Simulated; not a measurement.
## Calculated field gradients at the nuclei for PaCl₅

The cell is an entry of the Crystallography Open Database (COD) whose atoms were relaxed with PBE, the cell held.

Space group C2/c (No. 15); a = 7.9700, b = 11.3500, c = 8.3600 Å, β = 105.40°.

```csv
site,Wyckoff,site symmetry,x,y,z
Pa,4e,2,0.5000,0.5731,0.2500
Cl3,4e,2,0.5000,0.7936,0.2500
Cl5,8f,1,0.3229,0.0664,0.3369
Cl9,8f,1,0.4920,0.6311,0.5637
```

One atom of each set is listed; the run and its k-mesh use a cell of 12 atoms with edges of 6.93, 6.93, 8.36 Å.

Method: Kohn–Sham DFT, PBE, plane waves and PAW, scalar-relativistic, 420 eV cutoff, Γ-centred 5×5×4 k-points, Fermi–Dirac smearing 0.02 eV.

Conventions: |V_zz| ≥ |V_yy| ≥ |V_xx|, η = (V_xx − V_yy)/V_zz, C_Q = eQV_zz/h. ν_Q = 3|C_Q|/[2I(2I − 1)].

Pa-231: I = 3/2, Q = -1720 mb; 37Cl: I = 3/2, Q = -63.93 mb. Quadrupole moments are those of Pyykkö's year-2017 table.

(1) Which values are expected at the nuclei?

Answers

(1) 

| site | atoms | first shell | C_Q (MHz) | η | ν_Q (MHz) |
| --- | --- | --- | --- | --- | --- |
| Pa | 2 | 7 Cl at 2.48–2.78 Å | -957 | 0.56 | 479 |
| Cl3 | 2 | 1 Pa at 2.50 Å | -4.62 | 0.04 | 2.31 |
| Cl5 | 4 | 1 Pa at 2.48 Å | -4.60 | 0.43 | 2.30 |
| Cl9 | 4 | 2 Pa at 2.72–2.78 Å, angle 110° | -9.30 | 0.59 | 4.65 |

At Cl3 and Cl5 V_zz points along its bond to Pa (within 5°) in each case. At Cl9 V_zz runs parallel to the line that joins its two neighbours (within 3°).

Spin–orbit coupling is left out, which shifts gradients on Pa by tens of per cent.

The relaxation (3 steps) took 2.4 min of wall time (2.4 min of CPU time) and 1 GiB at its peak, on 1 thread of Arm Neoverse V2 (aarch64; 60 cores open to the job, memory cap 3.0 GiB, no GPU), a shared host with a load of 0.8 a core.
